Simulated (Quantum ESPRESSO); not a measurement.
Runs of Quantum ESPRESSO 7.5 on CdI2. It takes space group P-3m1 (No. 164, trigonal). The conventional cell has a = 4.244 Å, b = 4.244 Å, c = 6.859 Å, α = 90.00°, β = 90.00°, γ = 120.00°. I (site symmetry 3m) is surrounded by 3 Cd at 2.99 Å. Cd (site symmetry -3m) is surrounded by 6 I at 2.99 Å. 

```csv
task,level,potentials or basis,form of the LDA correlation,gap on the mesh (eV),pressure (GPa),V0 of scaled cells (Å³/atom),B0 (GPa),largest force (eV/Å)
single point,PBEsol,GBRV 1.5 PBEsol,-,2.33,-0.3,-,-,0.07
band structure,PBEsol,GBRV 1.5 PBEsol,-,2.33,-0.3,-,-,0.07
band structure,LDA,GBRV 1.5 LDA,PZ81,2.19,-1.7,-,-,0.20
equation of state,PBEsol,GBRV 1.5 PBEsol,-,-,-,(a),35,-
equation of state,LDA,GBRV 1.5 LDA,PZ81,-,-,33.99,(b),-
```

Alike in all rows: no spin polarisation; cell as given; k mesh 7 × 7 × 4; cutoff (eV) 612; smearing fermi-dirac 0.05 eV.

Q: Estimate the missing entries.

A: (a) 35.38; (b) 40.

Caveats: spin-orbit coupling is left out, which moves the levels of the heavy elements (some runs); this functional lacks dispersion, which binds the layers, so the pressure and a relaxed spacing across them are unreliable (some runs); the cell was scaled at fixed shape and fractional positions, which overstates the stiffness of a crystal with free parameters, most of all of layers and chains (some runs); an odd mesh through Γ misses points on the zone boundary, where band edges often lie (some runs); some levels on the path didn't converge (some runs).

A k mesh can miss the band edges, and the runs leave out spin-orbit coupling on Cd, I.

Wall times with 3 atoms in the input: PBEsol single point, 24 s; LDA band structure, 50 s; PBEsol band structure, 51 s; LDA equation of state, 2.1 min; PBEsol equation of state, 2.2 min. They ran on 2 MPI ranks of Intel Xeon 6975P-C (Granite Rapids). Launch command of the longest: `OMP_NUM_THREADS=1 mpirun -n 2 pw.x -nk 2 -in pw.in > pw.out`. Each time covers all that its run computed. The hosts were shared with other jobs.
